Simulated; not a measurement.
Write the native input for the program that does the following.

- Task: single point
- Functional: PBEsol0
- Potentials or basis: built-in PAW
- Cutoff: 420 eV (not typed: the program's choice for these potentials)
- k mesh: 4 × 4 × 4
- Occupations: fermi-dirac, width 0.05 eV
- Spin: collinear spin, ferromagnetic start
- Starting moments: [7.0, 0.0, 0.0, 0.0] μB

GdPd3:

```
Gd Pd
1.0
     4.08000    0.00000    0.00000
     0.00000    4.08000    0.00000
     0.00000    0.00000    4.08000
Gd Pd
1 3
Direct
  0.00000 0.00000 0.00000
  0.50000 0.50000 0.00000
  0.50000 0.00000 0.50000
  0.00000 0.50000 0.50000
```

The input as run:

input.yaml

```yaml
crystal:
  lattice:
    - [4.08, 0.0, 0.0]
    - [0.0, 4.08, 0.0]
    - [0.0, 0.0, 4.08]
  atoms:
    - { symbol: Gd, position: [0.0, 0.0, 0.0], spin: 7.0 }
    - { symbol: Pd, position: [0.5, 0.5, 0.0] }
    - { symbol: Pd, position: [0.5, 0.0, 0.5] }
    - { symbol: Pd, position: [0.0, 0.5, 0.5] }
hamiltonian:
  xc: { exchange: pbesol, correlation: pbesol, exx: { coeff: 0.25 } }
  pseudopotentials: { kind: paw }
magnetization:
  spin_polarized: true
kpoints:
  mp_grid: { grid: [4, 4, 4] }
scf:
  occupations: { method: fermi_dirac, width: 0.05 }
output:
  forces: true
  stress: true
  eigenvalues: true
```

Potentials or basis: built-in PAW.

The run is started by

```bash
$ dft run input.yaml --threads 2 --pin off --max-ram 5632MiB --backend cpu --events-out ev --progress --plain --runs-dir out
```

It gave:

```yaml
Pressure: -0.6 GPa
Band_gap_on_the_k_mesh: none (metal or under the smearing width)
Net_moment: 7.09 μB per cell
Absolute_moment: 7.28 μB per cell
Site_moments: Gd +7.03; Pd -0.02 μB
```

Caveat: the k mesh is coarse (spacing up to 0.38 Å⁻¹), so the values aren't converged, least of all with exact exchange; the magnetic or orbital state may not be the lowest; spin-orbit coupling is left out, which moves the levels of the heavy elements; the PAW data sets come from PBE, with cores solved anew for the run's functional, which leaves a small shift of forces and pressure; the thresholds are loose for stress.

It took 66 s on 2 threads of Intel(R) Xeon(R) 6975P-C (Granite Rapids) (shared host), peak memory 1.2 GiB.
